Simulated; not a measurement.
# MnSe: a single-point run

Aim: a sound single-point run of MnSe. The structure is shown as the input types it.

The COD entry's cell or inner coordinates are ideal or old and differ from later refinements, so a difference from it is no clean test against experiment.

Computed with an electronic-structure code (DFT, PBE, all-electron LAPW, scalar-relativistic, unless a step's input says otherwise).

### 1 The structure to begin with

Symmetry: Fm-3m, No. 225, cubic system. Conventional cell: a = 10.280 Å, b = 10.280 Å, c = 10.280 Å, α = 90.00°, β = 90.00°, γ = 90.00°.

Structure file:

```xyz
4
Lattice="0.0000 5.1401 5.1401 -5.1401 5.1401 0.0000 -5.1401 -5.1401 10.2801" Properties=species:S:1:pos:R:3 pbc="T T T"
Mn    0.0000    0.0000    0.0000
Mn   -5.1401    0.0000    5.1401
Se   -5.1401    0.0000   10.2801
Se   -5.1401    5.1401    5.1401
```

### 2 The calculation

File input.yaml:

```yaml
crystal:
  lattice:
    - [0.0, 5.14005499, 5.14005499]
    - [-5.14005499, 5.14005499, 0.0]
    - [-5.14005499, -5.14005499, 10.28010998]
  atoms:
    - { symbol: Mn, position: [0.0, 0.0, 0.0], spin: 4.0 }
    - { symbol: Mn, position: [0.0, 0.5, 0.5], spin: -4.0 }
    - { symbol: Se, position: [0.5, 0.25, 0.75] }
    - { symbol: Se, position: [0.5, 0.75, 0.25] }
magnetization:
  spin_polarized: true
kpoints:
  mp_grid: { grid: [10, 10, 10] }
scf:
  occupations: { method: fermi_dirac, width: 0.03 }
  lower_state_search: "off"
  max_iter: 80
hamiltonian:
  xc: pbe
  pseudopotentials: { kind: all_electron, lapw: { basis_error: 0.0005 } }
output:
  forces: true
  stress: true
  eigenvalues: true
  populations: true
```

On the command line:

```console
dft run input.yaml --threads 2 --pin off --max-ram 6144MiB --backend cpu --events-out ev --progress --plain --runs-dir out
```

Log (excerpt; [...] marks lines left out):

```text
Mn: projections on atomic orbitals take those of the free atom 1s2 2s2 2p6 3s2 3p6 3d5 4s2, of charge +0.00 (hamiltonian.pseudopotentials.projection_atoms)
Se: projections on atomic orbitals take those of the free atom 1s2 2s2 2p6 3s2 3p6 3d10 4s2 4p4, of charge +0.00 (hamiltonian.pseudopotentials.projection_atoms)
LAPW: plane waves up to 3.846 Å⁻¹, error target 5.0e-4 eV per atom; small_component_spin mean_spin; Mn in spheres of 2.557 Å, 15 of its electrons in bands, Dirac shells []; Se in spheres of 2.583 Å, 16 of its electrons in bands, Dirac shells []
[...]
Pseudopotentials: kind: all_electron
Pseudopotential: Mn, LAPW, valence charge 15, Koelling and Harmon's equation, gaussian nucleus
Pseudopotential: Se, LAPW, valence charge 16, Koelling and Harmon's equation, gaussian nucleus
Functional definition: PBE
[...]
Crystal: 4 atoms, lattice volume = 543.204 Å³
Basis set: ecut = 56.35265444272643 eV, 525 PW (Γ), exchange–correlation at level 2
Bands: 42, of which v1, the nominal top of the filled ones, is band 31 counted from 1 (30 counted from 0)
Symmetry: 12 space group operations
Space group: R-3m (ITA 166), of the structure as read, at distance tolerance 8.2e-5 Å
Magnetic group: BNS 166.102 (UNI 1332), of the structure as read, at distance tolerance 8.2e-5 Å
k-points: 116 of 1000
[...]
Starting moments: Σ|m| = 8 μB on 2 of 4 sites
[...]
the basis was enlarged: its passes take 15.2 MiB over the memory plan, 2 of 2 planned eigensolver slots
[...]
SCF iter  28: F=-195295.146092 eV  HF=-195295.146092 eV  |F-HF|=4.60e-8  |Δ(HF+E_count)|=   8.03e-9  Δρ=3.10e-7 (↑3.10e-7 ↓3.10e-7)  dr2=1.07e-8  dr2_m=1.20e-10  M=0.000 μB ∫|m|=11.266 μB  ethr=1.01e-9  ⟨swp⟩=2.0  Hψ=15776  notcnv=0
[...]
SCF converged after 28 iterations
Magnetization: 0.0000 μB (31.0000 up, 31.0000 down)
Absolute magnetization: 11.2661 μB (∫|ρ↑−ρ↓|)
Spin contamination: 5.8111 ħ² per cell (⟨S²⟩ above its minimum at these occupations)
Per-site moments (μB) at R_I (Å): [(5.566414105955149, 2.5568696619468416), (-5.566414105955149, 2.5568696619468416), (0.0, 2.5831852514603706), (0.0, 2.5831852514603706)]
Free energy (F): -195295.146092 eV
[...]
E sigma→0 (E₀):  -195295.076914 eV
Entropy (-TS):   -0.138355 eV (-34.589 meV/atom)
Fermi energy:    -2.492499 eV
[...]
--- Forces (eV/Å), atoms counted from 1 ---
  atom   1  Mn     0.00000000     0.00000000     0.00000000
  atom   2  Mn     0.00000000     0.00000000     0.00000000
  atom   3  Se     0.00000000    -0.00000000     0.00000000
  atom   4  Se     0.00000000    -0.00000000     0.00000000
[...]
--- Stress (GPa, compression-positive) ---
       -0.824374       0.001352      -0.001352
        0.001352      -0.824374      -0.001352
       -0.001352      -0.001352      -0.824374
  P = ⅓ Tr σ = -0.8244 GPa (-8.244 kbar)
--- Band table (eV; the first three rows and the last of 232) ---
[...]
--- Löwdin populations: 4 sites ---
  site symbol       q [e]    m [muB]
     0     Mn     24.3942     5.5709
     1     Mn     24.3942    -5.5709
     2     Se     34.5493    -0.0000
     3     Se     34.5493    -0.0000
  spilling = 0.000957 (of n_electrons = 118.000000)
```

Wall time 30 s (2 threads of AMD EPYC 9R45 (Zen 5), shared host); peak memory 1 GiB.

### 3 Checking the result

This run ends as converged. Convergence says nothing about whether the input makes sense.

Lengths in bohr were typed where ångström are read, so every distance is 1.89 times too long and the bonds are broken. The shortest distance in the input is 5.14 Å, between atoms 1 (Mn) and 3 (Se).

The cure: convert the lengths to the unit that the input reads.

### 4 A check with that setting changed

Besides the cure, the input differs in scf.max_iter.

input.yaml: that of step 2 with these lines changed.

```diff
@@ -2,5 +2,5 @@
   lattice:
-    - [0.0, 5.14005499, 5.14005499]
-    - [-5.14005499, 5.14005499, 0.0]
-    - [-5.14005499, -5.14005499, 10.28010998]
+    - [0.0, 2.72, 2.72]
+    - [-2.72, 2.72, 0.0]
+    - [-2.72, -2.72, 5.44]
   atoms:
@@ -17,3 +17,2 @@
   lower_state_search: "off"
-  max_iter: 80
 hamiltonian:
```

On the command line:

```console
dft run input.yaml --threads 2 --pin off --max-ram 6144MiB --backend cpu --events-out ev --progress --plain --runs-dir out
```

The main lines of its log:

```text
[...]
Basis set: ecut = 254.80969215898722 eV, 707 PW (Γ), exchange–correlation at level 2
[...]
Magnetic group: BNS 166.102 (UNI 1332), of the structure as read, at distance tolerance 4.3e-5 Å
k-points: 116 of 1000
[...]
SCF iter   1: F=—  HF=-195309.105603 eV  |F-HF|=—  |Δ(HF+E_count)|=         —  Δρ=1.22e-2 (↑1.22e-2 ↓1.22e-2)  dr2=2.10e-1  dr2_m=7.26e-2  M=0.000 μB ∫|m|=8.651 μB  β_m=1.00  ethr=2.69e-4  ⟨swp⟩=2.8  Hψ=38934  notcnv=0
preconditioner: auto → Resta (q_TF=auto, 2.714 Å⁻¹)  ε∞=6.3  [insulator: Δε(μ)=0.201 eV  Ē_g=9.149 eV  σ=0.030 eV  W_gap=0.87  n_scr=28 (ndim 8)  ℏωp=21.1 eV  f_vac=0.000  D(μ)=0.04/eV (n_scr^D=0)  ε∞_Penn≈6.3]
[...]
SCF iter   2: F=—  HF=-195309.160963 eV  |F-HF|=—  |Δ(HF+E_count)|=   5.54e-2  Δρ=8.90e-3 (↑8.90e-3 ↓8.90e-3)  dr2=3.98e-1  dr2_m=5.84e-3  M=0.000 μB ∫|m|=8.940 μB  β_m=1.00  ethr=2.69e-4  ⟨swp⟩=2.7  Hψ=18615  notcnv=0  defer=1
[...]
SCF iter  12: F=—  HF=-195309.130673 eV  |F-HF|=—  |Δ(HF+E_count)|=   4.78e-7  Δρ=6.11e-6 (↑6.11e-6 ↓6.11e-6)  dr2=2.03e-7  dr2_m=2.05e-9  M=0.000 μB ∫|m|=8.917 μB  β_m=0.74  ethr=7.89e-10  ⟨swp⟩=3.0  Hψ=17547  notcnv=0
SCF iter  13: F=-195309.130673 eV  HF=-195309.130673 eV  |F-HF|=5.33e-8  |Δ(HF+E_count)|=   4.98e-9  Δρ=2.66e-6 (↑2.66e-6 ↓2.66e-6)  dr2=4.30e-8  dr2_m=2.95e-11  M=0.000 μB ∫|m|=8.917 μB  ethr=2.61e-10  ⟨swp⟩=2.3  Hψ=16971  notcnv=0
[...]
SCF converged after 13 iterations
Magnetization: 0.0000 μB (39.0000 up, 39.0000 down)
[...]
Free energy (F): -195309.130673 eV
[...]
E sigma→0 (E₀):  -195309.130673 eV
[...]
Fermi energy:    11.594138 eV
[...]
  P = ⅓ Tr σ = -1.4913 GPa (-14.913 kbar)
[...]
```

Wall time 30 s (2 threads of AMD EPYC 9R45 (Zen 5), shared host); peak memory 1.6 GiB.

| run | ending | energy change | pressure (GPa) | abs. moment (μB) | force (eV/Å) | cycles | time |
| --- | --- | --- | --- | --- | --- | --- | --- |
| first try | converged | +3.50 eV/atom | -0.8 | 11.27 | 0.00 | 28 | 30 s |
| second try | converged | 0 | -1.5 | 8.92 | 0.00 | 13 | 30 s |

### 5 Results

```
          quantity                     value
         first try  converged, 28 SCF cycles
fault in the input    bohr typed as ångström
        second try  converged, 13 SCF cycles
      total energy           -195309.1307 eV
          pressure                 -1.49 GPa
   absolute moment                   8.92 μB
     largest force                0.000 eV/Å
```

What this shows: Both runs converge, but the first lies +3.50 eV/atom from the second; on mending, the pressure goes from -0.8 to -1.5 GPa, the absolute moment goes from 11.27 to 8.92 μB. Only the second answers the question as it was meant.
